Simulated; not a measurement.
## LiAlO2: random displacements

These are results of DFT PBE, scalar-relativistic, plane waves, PAW, not measurements. Cutoff 420 eV, Γ-centred 9×9×9 k-points, Gaussian smearing of 0.05 eV. No spin polarisation. Energies are free energies at this smearing, counted from the undisturbed cell; pressure is positive in compression.

The undisturbed cell (as given, not relaxed at this level, and it needn't be the usual structure):

```
Li Al O
1.0
     1.39662    0.80634    4.70567
    -1.39662    0.80634    4.70567
     0.00000   -1.61267    4.70567
Li Al O
1 1 2
Direct
  0.00000 0.00000 0.00000
  0.50000 0.50000 0.50000
  0.23861 0.23861 0.23861
  0.76139 0.76139 0.76139
```

The atoms are displaced (Å, in the unstrained cell):

```tsv
atom	ux	uy	uz
Li1	0.010	0.000	0.000
Al2	0.009	0.007	0.031
O3	0.017	-0.001	-0.015
O4	-0.037	-0.006	-0.016
```

Strain (Voigt, engineering shear): (0.0075, 0.0192, -0.0118, -0.0332, -0.0231, -0.0248).

(1) What are the energy change, the stress and the forces?

Answers

(1) ΔE = 13.2 meV/atom; stress (xx, yy, zz, yz, xz, xy; compression positive) (2.48, 1.07, 9.68, 3.99, 0.54, 3.70) GPa; gap on the mesh 6.20 eV.
| atom | Fx (eV/Å) | Fy | Fz |
| --- | --- | --- | --- |
| Li1 | -0.04 | -0.01 | 0.27 |
| Al2 | -0.30 | -0.22 | -1.20 |
| O3 | 0.10 | 0.36 | 0.81 |
| O4 | 0.24 | -0.13 | 0.11 |

Timing: of two timed runs behind this (PBE single point; inputs of 4 atoms), the shorter needed 2 s of wall time and the longer 12 s, on 2 threads (processor not recorded). Launch command: `dft run input.yaml --threads 2 --pin off --max-ram 2560MiB --backend cpu --events-out ev --progress --plain --runs-dir out`. The program was a development build.
